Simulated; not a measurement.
# Electric field gradients in SrGaSiH

```yaml
crystal:
  lattice:
    - [4.18810, 0.00000, 0.00000]
    - [-2.09405, 3.62700, 0.00000]
    - [0.00000, 0.00000, 5.00250]
  atoms:
    - { symbol: Sr, position: [0.00000, 0.00000, 0.00000] }
    - { symbol: Ga, position: [0.66667, 0.33333, 0.54940] }
    - { symbol: Si, position: [0.33333, 0.66667, 0.44440] }
    - { symbol: H, position: [0.66667, 0.33333, 0.90310] }
```

Atoms are numbered in the order listed.

The cell is COD entry 4124020, as deposited and not checked against the literature; nothing was relaxed.

All numbers are computed: DFT, PBEsol, all-electron PAW with datasets made for the crystal, scalar-relativistic; DFT, PBEsol, PAW with the program's default frozen-core files, scalar-relativistic.

For the crystal-made all-electron datasets (AE datasets): a Γ-centred 7×7×5 k mesh, Fermi–Dirac smearing of 0.02 eV, cutoff 340 eV (chosen by the program for this cell), no spin polarisation. PAW takes a cutoff of 420 eV at this cell (files made with PBE, cores remade for this functional). The runs share mesh, smearing and spin set-up.

Spin–orbit coupling is left out, which moves gradients at and beside heavy atoms by some per cent and at worst by a factor of two.

Vzz is the principal value of largest size of the traceless field-gradient tensor, in 10²¹ V/m², and η = (Vxx − Vyy)/Vzz with |Vzz| ≥ |Vyy| ≥ |Vxx|.

| site | site symmetry | Vzz (η), AE datasets | Vzz (η), PAW |
| --- | --- | --- | --- |
| Sr1 | 3m. | ? | ? |
| Ga2 | 3m. | 5.81 (η = 0.00) | 5.80 (η = 0.00) |
| Si3 | 3m. | -2.68 (η = 0.00) | -2.63 (η = 0.00) |
| H4 | 3m. | 0.27 (η = 0.00) | 0.28 (η = 0.00) |

Question: What belongs in the row "Sr1", column "Vzz (η), PAW"?

Answer: 3.46 (η = 0.00).

Question: Give the missing entry: row "Sr1", column "Vzz (η), AE datasets".

Answer: 3.41 (η = 0.00).

Question: Taking Q(Sr-87) = 0.305 b, what quadrupole coupling constant follows at Sr1 from AE datasets?

Answer: Cq = eQVzz/h = 24.180 MHz × 0.305 × (3.41) = 25.1 MHz.

Of two timed runs behind this (inputs of 4 atoms), the shorter needed 51 s of wall time and the longer 80 s, on one thread of AMD EPYC 7R43 (Zen 3). Launch command: `dft run input.yaml --threads 1 --pin off --max-ram 4096MiB --backend cpu --events-out ev --progress --plain --runs-dir out`. The hosts were shared, so the times are rough. The program was a development build.
